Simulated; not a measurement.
# TlNi2S2

**What was measured.** A cell as deposited of tetragonal TlNi2S2 (space group I4/mmm), temperature not stated, from the Crystallography Open Database (1978), has a, c = 3.792, 12.770 Å and 18.36 Å³/atom.

Level of theory: DFT, PBE, scalar-relativistic, collinear spin; plane waves to 420 eV with PAW datasets, Γ-centred 10×10×10 mesh, 0.05 eV Gaussian smearing; PAW files: the program's generated set soft_2.

```
Tl Ni S
1.0
    -1.90572    1.90572    6.45674
     1.90572   -1.90572    6.45674
     1.90572    1.90572   -6.45674
Tl Ni S
1 2 2
Direct
  0.00000 0.00000 0.00000
  0.75000 0.25000 0.50000
  0.25000 0.75000 0.50000
  0.34220 0.34220 0.00000
  0.65780 0.65780 0.00000
```

The chain of runs began from a cell as deposited in COD, expanded in volume.

Magnetic state: non-magnetic, site spin moments none.

The geometry was relaxed with PBE and stays fixed; the gap of the first row includes a band path, the others are on their meshes. A negative pressure means that the level wants a smaller cell.

```tsv
level	k-mesh	gap (eV)	P (GPa)	largest spin moment (μB)	rough cost (core-min)
PBE	10×10×10	metal	0.0	0.00	–
```

**Question.** One more run on this cell gave a gap of zero (metallic), a pressure of -0.1 GPa, a largest spin moment of 0.00 μB. Which level was it?
A. PBEsol (10×10×10)
B. r²SCAN (10×10×10, 500 eV)
C. PBE with spin–orbit coupling, moments started along [001] (10×10×10)
D. LDA (10×10×10)

**Answer.** C.

**Question.** One more run on this cell gave a gap of zero (metallic), a pressure of -4.6 GPa, a largest spin moment of 0.00 μB. Which level was it?
A. PBE with spin–orbit coupling, moments started along [001] (10×10×10)
B. LDA (10×10×10)
C. r²SCAN (10×10×10, 500 eV)
D. PBEsol (10×10×10)

**Answer.** D.

The levels offered and not asked for:
| level | k-mesh | gap (eV) | P (GPa) | largest spin moment (μB) | rough cost (core-min) |
| --- | --- | --- | --- | --- | --- |
| LDA | 10×10×10 | metal | -7.5 | 0.00 | – |
| r²SCAN | 10×10×10, 500 eV | metal | -0.9 | 0.63 | 4 |

**Reading the ladder.**

To first order a pressure P at this geometry moves the equilibrium volume by ΔV/V ≈ P/B0, with B0 = 41 GPa from PBE's equation of state: r²SCAN −0.87/41.4 = −2.1 %, about 18.4 Å³/atom; PBEsol −4.63/41.4 = −11.2 %, about 16.7 Å³/atom (from 18.76). These are estimates, not relaxations, and those over 6 % overshoot where the cell shrinks, since it stiffens.

The pressures rise from LDA over PBEsol to PBE. The gradient terms favour an uneven density and so weaken the binding; PBEsol's are smaller than PBE's, and LDA has none.

**Comparison.** The computed cell (3.811, 12.913 Å, 18.76 Å³/atom) differs from the database's by +2.2 % in volume, about +0.7 % in length. PBE usually overestimates volumes by a few per cent. The static lattice also lacks zero-point motion and thermal expansion, roughly 1.6 to 4.0 % in volume at 300 K (room temperature assumed) by Grüneisen's rule, γ·3k_BT/(B0·V0) with γ of 1 to 2.5, so its own overestimate is larger than the figure. Spin–orbit coupling, left out, also moves the volume of such heavy elements' compounds.

Site moments are integrated over atomic spheres, and over Gaussian weights of 0.5 Å with spin–orbit coupling, which catches less, so rows with and without it don't compare exactly; the coupling itself also lowers spin moments.

Levels after the first row that show no cost went on from its state.

Pressures are a third of the stress tensor's trace; costs are rough, on shared cores (Arm Neoverse V2).
